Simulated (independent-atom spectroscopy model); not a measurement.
Simulated ion backscattering from a thin film (Rutherford cross sections with L'Ecuyer screening, mean atomic weights, no energy loss or resonances); ideal resolution, and atoms about as light as the ion give no peak. Conditions: 2 MeV ⁴He ions, scattering angle 165°.

Q: Which composition gives this spectrum?

| energy (keV) | relative intensity |
| --- | --- |
| 1801 | 56.1 |
| 1855 | 100.0 |

In this model the signal per atom, relative to the largest, is 0.561 for the peak at 1801, 1.00 for the peak at 1855.

A. Sm₂Bi
B. Sm₅Bi₃
C. SmBi₃
D. SmBi

A: D. Assignments: 1801 Sm, 1855 Bi. Intensity over signal per atom gives Sm 56.1/0.561 ≈ 100, Bi 100.0/1.00 ≈ 100, in the ratio 1 : 1.
